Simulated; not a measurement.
Computed with an electronic-structure code, DFT LDA, scalar-relativistic, plane waves, PAW. Cutoff 420 eV, Γ-centred k meshes of 288 to 4536 points, fixed occupations in insulators, in metals Fermi–Dirac smearing of 0.15 eV (Gaussian, 0.2 eV, where magnetic), no spin polarisation. Some cells are trial structures made by swapping elements. Values of metals depend on mesh and smearing. Spin–orbit coupling is left out. Each crystal stands at its own equilibrium volume, in the symmetry named.

Order these crystals by the highest optical frequency at Γ (without the LO field), lowest first.
A. Ti3Si (P6_3/mmc, 8 atoms in the cell, 14.7 Å³/atom, Si next to 12 Ti)
B. CrB2 (P6/mmm, 3 atoms in the cell, 7.2 Å³/atom, Cr next to 12 B)
C. BeAu (P2_13, 8 atoms in the cell, 12.3 Å³/atom, Be next to 7 Au)
D. TaP (P-6m2, 2 atoms in the cell, 15.2 Å³/atom, Ta next to 6 P)
E. SiO2 (Fm-3m, 3 atoms in the cell, 7.6 Å³/atom, Si next to 8 O)

## Answers

A (329 cm⁻¹), D (372 cm⁻¹), C (421 cm⁻¹), E (619 cm⁻¹), B (948 cm⁻¹).

Time and hardware: 5 timed runs behind this (LDA phonon) needed 40 s to 7.1 min of wall time each (median 2.5 min), on 1 to 2 threads of various Arm Neoverse and Intel Xeon processors (where recorded). Some hosts were shared, and the program was a development build.
